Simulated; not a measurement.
A relaxation computed with an electronic-structure code, from input to last step.

```yaml
crystal:
  lattice:
    - [0.0, 3.271416542, 3.271416542]
    - [3.271416542, 0.0, 3.271416542]
    - [3.271416542, 3.271416542, 0.0]
  atoms:
    - { symbol: Li, position: [0.25, 0.25, 0.25] }
    - { symbol: Li, position: [0.75, 0.75, 0.75] }
    - { symbol: Li, position: [0.5, 0.5, 0.5] }
    - { symbol: Hg, position: [0.0, 0.0, 0.0] }
basis:
  ecutwfc: 420
kpoints:
  mp_grid: { grid: [12, 12, 12] }
hamiltonian:
  xc: lda
scf:
  occupations: { method: gaussian, width: 0.1 }
output:
  forces: true
  stress: true
  eigenvalues: true
  write_density: true
  write_potential: true
  elf: true
  volumetric_format: npy
relax:
  adjacent_minimum: "off"
  f_tol: 0.005
  max_steps: 50
  cell: { stress_tol: 0.05 }
```

```bash
dft run input.yaml --threads 1 --pin off --max-ram 2560MiB --backend cpu --events-out ev --progress --plain --runs-dir out
```

Method: DFT LDA, scalar-relativistic, plane waves, PAW.

Of 4 frames 4 are shown, positions in Å and forces in eV/Å; the SCF threshold varies from step to step. Steps run on the plane waves of an earlier cell, with a Pulay correction in the pressure. The basis is chosen afresh for the last frame, the zero of the energies, and at times for earlier ones too; energy and pressure step there, also at an unchanged geometry.

```xyz
4
Lattice="0.0000 3.2714 3.2714 3.2714 0.0000 3.2714 3.2714 3.2714 0.0000" Properties=species:S:1:pos:R:3:forces:R:3 pbc="T T T" step=1 free_energy_over_end_meV_per_atom=16.84 pressure_GPa=-2.76
Li    1.6357    1.6357    1.6357    0.0000    0.0000    0.0000
Li    4.9071    4.9071    4.9071    0.0000    0.0000    0.0000
Li    3.2714    3.2714    3.2714    0.0000    0.0000    0.0000
Hg    0.0000    0.0000    0.0000    0.0000    0.0000    0.0000
4
Lattice="0.0000 3.1527 3.1527 3.1527 0.0000 3.1527 3.1527 3.1527 0.0000" Properties=species:S:1:pos:R:3:forces:R:3 pbc="T T T" step=2 free_energy_over_end_meV_per_atom=-0.17 pressure_GPa=0.12
Li    1.5763    1.5763    1.5763    0.0000    0.0000    0.0000
Li    4.7290    4.7290    4.7290    0.0000    0.0000    0.0000
Li    3.1527    3.1527    3.1527    0.0000    0.0000    0.0000
Hg    0.0000    0.0000    0.0000    0.0000    0.0000    0.0000
4
Lattice="0.0000 3.1572 3.1572 3.1572 0.0000 3.1572 3.1572 3.1572 0.0000" Properties=species:S:1:pos:R:3:forces:R:3 pbc="T T T" step=3 free_energy_over_end_meV_per_atom=-0.19 pressure_GPa=-0.02
Li    1.5786    1.5786    1.5786    0.0000    0.0000    0.0000
Li    4.7358    4.7358    4.7358    0.0000    0.0000    0.0000
Li    3.1572    3.1572    3.1572    0.0000    0.0000    0.0000
Hg    0.0000    0.0000    0.0000    0.0000    0.0000    0.0000
4
Lattice="0.0000 3.1572 3.1572 3.1572 0.0000 3.1572 3.1572 3.1572 0.0000" Properties=species:S:1:pos:R:3:forces:R:3 pbc="T T T" step=4 free_energy_over_end_meV_per_atom=0.00 pressure_GPa=-0.02
Li    1.5786    1.5786    1.5786    0.0000    0.0000    0.0000
Li    4.7358    4.7358    4.7358    0.0000    0.0000    0.0000
Li    3.1572    3.1572    3.1572    0.0000    0.0000    0.0000
Hg    0.0000    0.0000    0.0000    0.0000    0.0000    0.0000
```

Time: 25 s on 1 thread of Arm Neoverse V1, on a shared host, peak memory 0.37 GiB.

Spin–orbit coupling is left out, which can shift energies with elements as heavy as these.